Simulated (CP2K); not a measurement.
Runs of CP2K 2026.2 on Na. It takes space group Im-3m (No. 229, cubic). Conventional cell: a = 4.282 Å, b = 4.282 Å, c = 4.282 Å, α = 90.00°, β = 90.00°, γ = 90.00°. Na (site symmetry m-3m) is surrounded by 8 Na at 3.71 Å. 

```csv
task,level,cell,smearing,EPS_DEFAULT,k points reduced by the point group,NGRIDS,EXTRAPOLATION,optimiser,gap on the mesh (eV),pressure (GPa)
single point,PBE,as given,fermi-dirac 0.05 eV,1.0E-10,yes,5,-,-,none,-0.3
single point,PBEsol,as given,gaussian 0.05 eV,1.0E-10,yes,4,-,-,none,(a)
single point,RPBE,as given,gaussian 0.02 eV,1.0E-10,yes,4,-,-,none,0.2
relaxation of cell and atoms,PBEsol+D4,relaxed from: the cell as VASP's run set it,methfessel-paxton 0.1 eV,1.0E-10,-,4,USE_PREV_P,BFGS,none,0.0
band structure,PBE,as given,fermi-dirac 0.1 eV,1.0E-9,yes,4,-,-,none,-0.3
```

Alike in all rows: potentials or basis POTENTIAL_UZH Na GTH-PBE-q9; TZVP-MOLOPT-PBE-GTH basis; no spin polarisation; k mesh 9 × 9 × 9.

Fill in the values left out.

(a) -0.4.

Caveats: the basis of atomic orbitals isn't converged, which shifts pressures, moduli and gaps; the potentials were made for another functional, which shifts forces and pressure (some runs); the printed path begins after the first move (some runs); the run breaks the cell's symmetry a little (some runs); pairwise dispersion overbinds metals, which lowers pressure and volume (some runs).

A k mesh can miss the band edges.

A gap of «none» marks a metal or a gap under the smearing width.

Not every run made on this cell is shown here.

Wall times: PBE single point, 12 s on one thread; PBE band structure, 13 s on 2 threads; PBEsol single point, 20 s on one thread; RPBE single point, 31 s on one thread; PBEsol+D4 cell relaxation, 70 s on one thread. They ran on various Arm Neoverse and Intel Xeon processors. Launch command of the longest: `OMP_NUM_THREADS=1 cp2k.psmp -i na_vcrelax.inp -o na_vcrelax.out`. The times give a sense of scale, and aren't a controlled comparison. The hosts were shared with other jobs.
